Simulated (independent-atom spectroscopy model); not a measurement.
Peak areas are calculated for a homogeneous solid (computed cross sections, dipole angular factors, TPP-2M paths, tabulated binding energies of the elements, no chemical shifts). The TPP-2M gap parameter is set to 0, which shortens the paths if the solid is an insulator. At this photon energy non-dipole terms are ignored and TPP-2M is extrapolated. Listed are full shells bound by more than 14 eV, with kinetic energy above 150 eV and area above 1 % of the strongest (a doublet is listed only if both partners pass the cuts on binding and kinetic energy, and then whole if its stronger partner passes 1 %); Auger lines and the 2s levels of N, O and F are left out, and shallow levels are bands in real solids. Conditions: photon energy 5414.7 eV, 54.7° between source and analyser; density 6.427 g/cm³.

Q: Which composition gives this spectrum?

| binding energy (eV) | relative intensity |
| --- | --- |
| 14.8 | 2.6 |
| 16.9 | 1.6 |
| 17.0 | 1.5 |
| 17.7 | 1.2 |
| 30.3 | 1.9 |
| 73.5 | 9.6 |
| 89.9 | 8.1 |
| 92.6 | 5.8 |
| 122.9 | 4.4 |
| 178.6 | 17.8 |
| 192.0 | 9.9 |
| 253.5 | 10.4 |
| 443.9 | 12.4 |
| 451.4 | 8.9 |
| 532.0 | 12.7 |
| 665.3 | 32.5 |
| 703.2 | 17.9 |
| 780.5 | 41.5 |
| 795.7 | 29.9 |
| 827.2 | 19.1 |
| 1063.0 | 75.1 |
| 1137.0 | 41.0 |
| 1293.0 | 37.0 |
| 3730.0 | 100.0 |
| 3938.0 | 50.3 |
| 4238.0 | 29.8 |

In this model the signal per atom, relative to the largest, is 0.501 for the peak at 1063.0, 1.00 for the peak at 3730.0, 0.0424 for the peak at 532.0.

A. Ba₂In₂O₅
B. BaInO₃
C. Ba₃In₂O₆
D. Ba₅In₅O₁₂

A: C. Assignments: 14.8 Ba 5p3/2, 16.9 In 4d5/2, 17.0 Ba 5p1/2, 17.7 In 4d3/2, 30.3 Ba 5s, 73.5 In 4p, 89.9 Ba 4d5/2, 92.6 Ba 4d3/2, 122.9 In 4s, 178.6 Ba 4p3/2, 192.0 Ba 4p1/2, 253.5 Ba 4s, 443.9 In 3d5/2, 451.4 In 3d3/2, 532.0 O 1s, 665.3 In 3p3/2, 703.2 In 3p1/2, 780.5 Ba 3d5/2, 795.7 Ba 3d3/2, 827.2 In 3s, 1063.0 Ba 3p3/2, 1137.0 Ba 3p1/2, 1293.0 Ba 3s, 3730.0 In 2p3/2, 3938.0 In 2p1/2, 4238.0 In 2s. Intensity over signal per atom gives Ba 75.1/0.501 ≈ 150, In 100.0/1.00 ≈ 100, O 12.7/0.0424 ≈ 300, in the ratio 3 : 2 : 6.
